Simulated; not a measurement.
# Varying the input for CaP$_{2}$Ru$_{2}$

All trials start from this input:

```yaml
crystal:
  lattice:
    - [-2.0232976856, 2.0232976856, 4.9636705479]
    - [2.0232976856, -2.0232976856, 4.9636705479]
    - [2.0232976856, 2.0232976856, -4.9636705479]
  atoms:
    - { symbol: Ca, position: [0.0, 0.0, 0.0] }
    - { symbol: P, position: [0.6357114, 0.6357114, 0.0] }
    - { symbol: P, position: [0.3642886, 0.3642886, 0.0] }
    - { symbol: Ru, position: [0.75, 0.25, 0.5] }
    - { symbol: Ru, position: [0.25, 0.75, 0.5] }
basis:
  ecutwfc: 420
kpoints:
  mp_grid: { grid: [6, 6, 6] }
hamiltonian:
  xc: pbe
scf:
  occupations: { method: gaussian, width: 0.1 }
output:
  forces: true
  stress: true
  eigenvalues: true
```

Command:

```bash
dft run input.yaml --threads 1 --pin off --max-ram 1331MiB --backend cpu --events-out ev --progress --plain --runs-dir out
```

The run converges in 7 SCF iterations on 30 irreducible k-points: pressure 2.63 GPa, largest force 0.356 eV/Å, no gap.

Settings here are deliberately varied, not converged. Each trial's input is given as a difference from the reference's; energies are extrapolated to zero smearing where there is one, and pressure is positive in compression. Charged cells sit in a uniform background, and their pressures hang on that convention.

Trial 1:

```diff
 kpoints:
-  mp_grid: { grid: [6, 6, 6] }
+  mp_grid: { grid: [5, 2, 3] }
 scf:
+  eigensolver: { mixed_precision: false }
+  max_iter: 83
```

How does this run end?

The run converges in 6 SCF iterations on 16 irreducible k-points: energy 30.2 meV per atom below the reference, pressure 2.09 GPa, largest force 0.394 eV/Å, no gap. It warns that the mesh lowers the symmetry.

Trial 2:

```diff
+total_charge: 12
 kpoints:
-  mp_grid: { grid: [6, 6, 6] }
+  mp_grid: { grid: [4, 4, 4] }
 scf:
+  algorithm: density_mixing
+  max_iter: 100
```

What happens?

The run converges in 14 SCF iterations on 13 irreducible k-points: pressure 115 GPa (with the neutralising background of the charged cell), largest force 6.542 eV/Å, no gap.

Trial 3 (origin moved):

```diff
 crystal:
   atoms:
-    - { symbol: Ca, position: [0.0, 0.0, 0.0] }
-    - { symbol: P, position: [0.6357114, 0.6357114, 0.0] }
-    - { symbol: P, position: [0.3642886, 0.3642886, 0.0] }
-    - { symbol: Ru, position: [0.75, 0.25, 0.5] }
-    - { symbol: Ru, position: [0.25, 0.75, 0.5] }
+    - { symbol: Ca, position: [0.927, 0.552, 0.565] }
+    - { symbol: P, position: [1.5627114, 1.1877114, 0.565] }
+    - { symbol: P, position: [1.2912886, 0.9162886, 0.565] }
+    - { symbol: Ru, position: [1.677, 0.802, 1.065] }
+    - { symbol: Ru, position: [1.177, 1.302, 1.065] }
+total_charge: 0.25
 basis:
-  ecutwfc: 420
+  ecutwfc: 270
 kpoints:
-  mp_grid: { grid: [6, 6, 6] }
+  mp_grid: { kspacing: 0.73 }
 hamiltonian:
+  hubbard: { sites: [{ species: Ru, l: d, u_eff: 3.8 }] }
+relax:
+  adjacent_minimum: "off"
+  f_tol: 0.002
+  max_steps: 10
```

What does the program give?

The relaxation ends after 4 steps and 18 SCF iterations, 0.04 meV per atom in free energy under its start, at 16.26 Å³/atom: pressure 3.27 GPa (with the neutralising background of the charged cell), no gap. It warns that the cutoff lies under the recommended one, 420 eV for these potentials; that the count of filled bands differs between k-points; that the SCF threshold is loose for the stress. Under a U the state reached may not be the lowest.

Wall time of the runs with 5 atoms in the input: PBE single point (3 runs), 5.1 to 8.9 s each; PBE+U relaxation, 16 s. They ran on one thread (processor not recorded). The times give a sense of scale, and aren't a controlled comparison. The program was a development build.
